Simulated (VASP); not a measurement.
# CoH (Fm-3m) in VASP: a series of runs, part 2 of 2

VASP 6.6.1. Earlier steps stand in the parts before.

## 5. Single point, LDA, collinear spin, ferromagnetic start

The input, INCAR:

```
  PREC = Accurate
  ENCUT = 340
  EDIFF = 1E-6
  ISMEAR = 0
  SIGMA = 0.05
  LREAL = False
  LASPH = True
  NELM = 100
  ALGO = Normal
  ISIF = 2
  LWAVE = False
  LCHARG = False
  ISPIN = 2
  MAGMOM = 2 0
  LORBIT = 11
  LMAXMIX = 4
  GGA = CA
  ADDGRID = False
```

The input, KPOINTS:

```
Automatic mesh
0
Gamma
  3 3 3
```

The input, POSCAR:

```
CoH
1.0
    0.0000000000      1.8429617100      1.8429617100
    1.8429617100      0.0000000000      1.8429617100
    1.8429617100      1.8429617100      0.0000000000
Co H
1 1
Direct
    0.0000000000      0.0000000000      0.0000000000
    0.5000000000      0.5000000000      0.5000000000
```

Potentials or basis: VASP PAW LDA potentials, release 64 (Co, H_s).

Launch:

```sh
> cat potpaw_LDA.64/Co/POTCAR potpaw_LDA.64/H_s/POTCAR > POTCAR
> mpirun -np 1 vasp_std > vasp.out
```

OUTCAR:

```text
PREC = Accurate
   ENCUT = 340
   EDIFF = 1E-6
   ISMEAR = 0
   LREAL = False
   LASPH = True
   NELM = 100
   ISIF = 2
   ISPIN = 2
   LORBIT = 11
   GGA = CA

 Found      4 irreducible k-points:

 Following reciprocal coordinates:
            Coordinates               Weight
  0.000000  0.000000  0.000000      1.000000
  0.333333  0.000000  0.000000      8.000000
  0.333333  0.333333  0.000000      6.000000
 -0.333333  0.333333  0.000000     12.000000
   k-points           NKPTS =      4   k-points in BZ     NKDIM =      4   number of bands    NBANDS=     10
   number of dos      NEDOS =    301   number of ions     NIONS =      2
   total plane-waves  NPLWV =   4096
   dimension x,y,z NGX =    16 NGY =   16 NGZ =   16
   dimension x,y,z NGXF=    32 NGYF=   32 NGZF=   32
   ions per type =               1   1
   NGX,Y,Z   is equivalent  to a cutoff of  10.21, 10.21, 10.21 a.u.
   NGXF,Y,Z  is equivalent  to a cutoff of  20.41, 20.41, 20.41 a.u.
 SYSTEM =  unknown system
   PREC   = accura    normal or accurate (medium, high low for compatibility)
   ISTART =      0    job   : 0-new  1-cont  2-samecut
   ICHARG =      2    charge: 1-file 2-atom 10-const
   ISPIN  =      2    spin polarized calculation?
   LNONCOLLINEAR =      F non collinear calculations
   LSORBIT =      F    spin-orbit coupling
   LASPH  =      T    aspherical Exc in radial PAW
   ENCUT  =  340.0 eV  24.99 Ry    5.00 a.u.   3.92  3.92  3.92*2*pi/ulx,y,z
   NELM   =    100;   NELMIN=  2; NELMDL= -5     # of ELM steps
   EDIFF  = 0.1E-05   stopping-criterion for ELM
[... 18 lines left out ...]
     AMIX     =   0.40;   BMIX     =  1.00
     AMIX_MAG =   1.60;   BMIX_MAG =  1.00
  volume/ion in A,a.u.               =       6.26        42.24
  Fermi-wavevector in a.u.,A,eV,Ry     =   1.518968  2.870433 31.392214  2.307263
  Thomas-Fermi vector in A             =   2.628017
   LORBIT       =     11    0 simple, 1 ext, 2 COOP (PROOUT), +10 PAW based schemes
   GGA     = CA    functional components
[... 5 lines left out ...]
 spin polarized calculation
 Gauss-broadening in eV      SIGMA  =   0.05
  energy-cutoff  :      340.00
  volume of cell :       12.52
 maximum number of plane-waves:       186
   NGX =  7   NGY =  7   NGZ =  7

 number of electron      10.0000000 magnetization       2.0000000

[... 31 lines left out ...]
     10      31.1290      0.00000
[... 27 lines left out ...]
 k-point     4 :      -0.3333    0.3333    0.0000
  band No.  band energies     occupation
      1       2.9038      1.00000
      2       6.0127      1.00000
      3       7.0928      1.00000
      4       8.2429      1.00000
      5       9.0518      1.00000
      6      11.5121      0.00000
      7      15.4375      0.00000
      8      16.0827      0.00000
      9      24.8736      0.00000
     10      25.9368      0.00000
 Fermi energy:         9.9920781659

 spin component 2

 k-point     1 :       0.0000    0.0000    0.0000
  band No.  band energies     occupation
      1      -2.3761      1.00000
      2       8.5452      1.00000
      3       8.5452      1.00000
      4       8.5452      1.00000
      5       9.5281      1.00000
      6       9.5281      1.00000
      7      25.0607      0.00000
      8      30.6593      0.00000
      9      31.2196      0.00000
     10      31.2196      0.00000
[... 27 lines left out ...]
 k-point     4 :      -0.3333    0.3333    0.0000
  band No.  band energies     occupation
      1       3.1330      1.00000
      2       6.7575      1.00000
      3       7.8811      1.00000
      4       9.2237      1.00000
      5      10.2090      0.00000
      6      12.3470      0.00000
      7      15.9607      0.00000
      8      16.5728      0.00000
      9      25.1329      0.00000
     10      26.1743      0.00000

------------------------ aborting loop because EDIFF is reached ----------------------------------------

  FORCE on cell =-STRESS in cart. coord.  units (eV):
  Direction    XX          YY          ZZ          XY          YZ          ZX
  --------------------------------------------------------------------------------------
  -------------------------------------------------------------------------------------
  Total       -0.9908394     -0.9908394     -0.9908394     -0.0000000     -0.0000000      0.0000000
  in kB     -126.8045739   -126.8045739   -126.8045739     -0.0000000     -0.0000000      0.0000000
  external PRESSURE =    -126.8045739 kB  Pullay stress =       0.0000000 kB

 VOLUME and BASIS-vectors are now :
 -----------------------------------------------------------------------------
  energy-cutoff  :      340.00
  volume of cell :       12.52
      direct lattice vectors                 reciprocal lattice vectors
     0.000000000  1.842961710  1.842961710    -0.271302435  0.271302435  0.271302435
     1.842961710  0.000000000  1.842961710     0.271302435 -0.271302435  0.271302435
     1.842961710  1.842961710  0.000000000     0.271302435  0.271302435 -0.271302435

 POSITION                                       TOTAL-FORCE (eV/Angst)
 -----------------------------------------------------------------------------------
      0.00000      0.00000      0.00000         0.000000      0.000000      0.000000
      1.84296      1.84296      1.84296        -0.000000     -0.000000      0.000000
 -----------------------------------------------------------------------------------
    total drift:                                0.000000     -0.000000     -0.000000

  FREE ENERGIE OF THE ION-ELECTRON SYSTEM (eV)
  ---------------------------------------------------
  free  energy   TOTEN  =       -11.7332112510 eV

  energy  without entropy=      -11.7208400378  energy(sigma->0) =      -11.72702564

 total charge

# of ion       s       p       d       tot
------------------------------------------
    1        0.398   0.552   7.443   8.392
    2        0.674   0.093   0.000   0.767
--------------------------------------------------
tot          1.072   0.645   7.443   9.159

 magnetization (x)

# of ion       s       p       d       tot
------------------------------------------
    1       -0.007  -0.021   1.166   1.138
    2       -0.017  -0.007   0.000  -0.024
--------------------------------------------------
tot         -0.024  -0.028   1.166   1.113
```

Wall time 1.3 s (1 thread of Intel Xeon 6975P-C (Granite Rapids), shared host); peak memory 0.11 GiB.

These settings aren't checked as converged: the numbers below hold their error.

What came out:

```
Free energy                                           : -11.7332 eV
Pressure                                              : -12.7 GPa
Band gap on the k mesh                                : none (metal or under the smearing width)
Net moment                                            : 1.11 μB per cell
Site moments                                          : Co +1.14; H -0.02 μB
Valence electrons inside the program's atomic spheres : Co 8.39; H 0.77
```

Caveat: the k mesh is coarse (spacing up to 0.98 Å⁻¹), so the values aren't converged.

## 6. Single point, LDA, collinear spin, ferromagnetic start

Edit INCAR of step 5 so:

```diff
@@ -1,3 +1,3 @@
   PREC = Accurate
-  ENCUT = 340
+  ENCUT = 220
   EDIFF = 1E-6
```

The input, KPOINTS:

```
Automatic mesh
0
Gamma
  4 4 4
```

POSCAR is that of step 5.

Potentials or basis: VASP PAW LDA potentials, release 64 (Co, H_s).

Launch:

```sh
> cat potpaw_LDA.64/Co/POTCAR potpaw_LDA.64/H_s/POTCAR > POTCAR
> mpirun -np 1 vasp_std > vasp.out
```

Run time: 2.1 s. Hardware: 1 thread of Intel Xeon 6975P-C (Granite Rapids), shared host; peak memory 0.1 GiB.

The run converged, but a check on its numbers failed (symmetry, net force, bounds or a known fault of this set-up), so they aren't taken as properties of the crystal.

Caveat: the k mesh is coarse (spacing up to 0.74 Å⁻¹), so the values aren't converged; the cutoff lies under the usual one of these potentials, so the numbers hold a large basis-set error; the pressure on the cell as given is tens of GPa.
